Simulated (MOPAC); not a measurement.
## AgBr: one setting at a time in MOPAC

Simulated with MOPAC 23.2.5. This is a test of settings. The cell began as a measured structure and was relaxed with r2SCAN in plane waves (unnamed code). All runs are without spin polarisation.

The symmetry is Fm-3m (No. 225, cubic); a = 5.786 Å in the conventional setting, 24.21 Å³ an atom. Ag is surrounded by 6 Br at 2.89 Å; Br is surrounded by 6 Ag at 2.89 Å.

The base run uses PM7 on a cluster of 64 atoms.

```
PM7 1SCF GRADIENTS AUX(PRECISION=6) THREADS=1
crystal as a cluster of 2x2x2 conventional cells

Ag 5.785525 1 0.000000 1 0.000000 1
Br 8.678287 1 2.892762 1 2.892762 1
Ag 8.678287 1 2.892762 1 0.000000 1
Br 11.571049 1 5.785525 1 2.892762 1
Ag 8.678287 1 0.000000 1 2.892762 1
Br 11.571049 1 2.892762 1 5.785525 1
Ag 0.000000 1 0.000000 1 0.000000 1
Br 2.892762 1 2.892762 1 2.892762 1
Ag 2.892762 1 2.892762 1 0.000000 1
Br 5.785525 1 5.785525 1 2.892762 1
Ag 5.785525 1 5.785525 1 0.000000 1
Br 8.678287 1 8.678287 1 2.892762 1
Ag 8.678287 1 8.678287 1 0.000000 1
Br 11.571049 1 11.571049 1 2.892762 1
Ag 2.892762 1 0.000000 1 2.892762 1
Br 5.785525 1 2.892762 1 5.785525 1
Ag 5.785525 1 2.892762 1 2.892762 1
Br 8.678287 1 5.785525 1 5.785525 1
Ag 8.678287 1 5.785525 1 2.892762 1
Br 11.571049 1 8.678287 1 5.785525 1
Ag 5.785525 1 0.000000 1 5.785525 1
Br 8.678287 1 2.892762 1 8.678287 1
Ag 8.678287 1 2.892762 1 5.785525 1
[... 27 lines left out ...]
Ag 0.000000 1 8.678287 1 2.892762 1
Br 2.892762 1 11.571049 1 5.785525 1
Ag 0.000000 1 5.785525 1 5.785525 1
Br 2.892762 1 8.678287 1 8.678287 1
Ag 2.892762 1 8.678287 1 5.785525 1
Br 5.785525 1 11.571049 1 8.678287 1
Ag 0.000000 1 2.892762 1 8.678287 1
Br 2.892762 1 5.785525 1 11.571049 1
Ag 2.892762 1 5.785525 1 8.678287 1
Br 5.785525 1 8.678287 1 11.571049 1
Ag 5.785525 1 8.678287 1 8.678287 1
Br 8.678287 1 11.571049 1 11.571049 1
Ag 0.000000 1 8.678287 1 8.678287 1
Br 2.892762 1 11.571049 1 11.571049 1
Tv 11.571049 1 0.000000 1 0.000000 1
Tv 0.000000 1 11.571049 1 0.000000 1
Tv 0.000000 1 0.000000 1 11.571049 1
```

Command: `mopac run.mop`. It took 83 s on 1 thread of Arm Neoverse V2, on a shared host, peak memory 0.1 GiB.

It converged with a gap of 2.44 eV. MOPAC's gap is a Hartree-Fock orbital gap, usually far wider than a measured one, and its energy is the heat of formation.

Each further run moved one setting: method (Hamiltonian); CUTOFP (reach of the lattice sums in Å); CHARGE (charge of the cell); cluster (size of the cluster in conventional cells). Changes are from the base run, which isn't itself converged in every setting; energies of another Hamiltonian, functional, basis or charge aren't compared.

| setting | how it ended | gap change (eV) | energy change (meV/atom) | time (s) |
| --- | --- | --- | --- | --- |
| method = RM1 | refused | – | – | 0.04 |
| method = PM6-ORG | refused | – | – | 0.03 |
| method = AM1 | refused | – | – | 0.04 |
| CUTOFP = 10 | converged | -0.01 | -2.4 | 62 |
| CHARGE = 2 (poor on purpose) | refused | – | – | 0.04 |
| cluster = 1x1x1 (poor on purpose) | refused | – | – | 0.04 |

With method = RM1 nothing was computed: the Hamiltonian has no parameters for an element here. With method = PM6-ORG nothing was computed: the Hamiltonian has no parameters for an element here. With method = AM1 nothing was computed: the Hamiltonian has no parameters for an element here. With CHARGE = 2 nothing was computed: the program refuses a charged unit cell. With cluster = 1x1x1 nothing was computed: the program refuses so small a cluster.

The end of the log, shortened, for method = RM1:

```
    NO.       ATOM           X           Y           Z
 Br: (RM1): G.B. ROCHA, R.O. FREIRE, A.M.SIMAS, J.J.P. STEWART, J. COMP. CHEM. 27, 1101 (2006)
 DATA ARE NOT AVAILABLE FOR ELEMENT NO. 47
          SOME ELEMENTS HAVE BEEN SPECIFIED FOR WHICH
          NO PARAMETERS ARE AVAILABLE.  CALCULATION STOPPED.
          Parameters for some elements are missing
           Empirical Formula: Ag32 Br32  =    64 atoms
 *     Error and normal termination messages reported in this calculation     *
 * Parameters for some elements are missing                                   *
 * JOB ENDED NORMALLY                                                         *
 TOTAL JOB TIME:             0.00 SECONDS
 == MOPAC DONE ==
```

Spin-orbit coupling is left out.
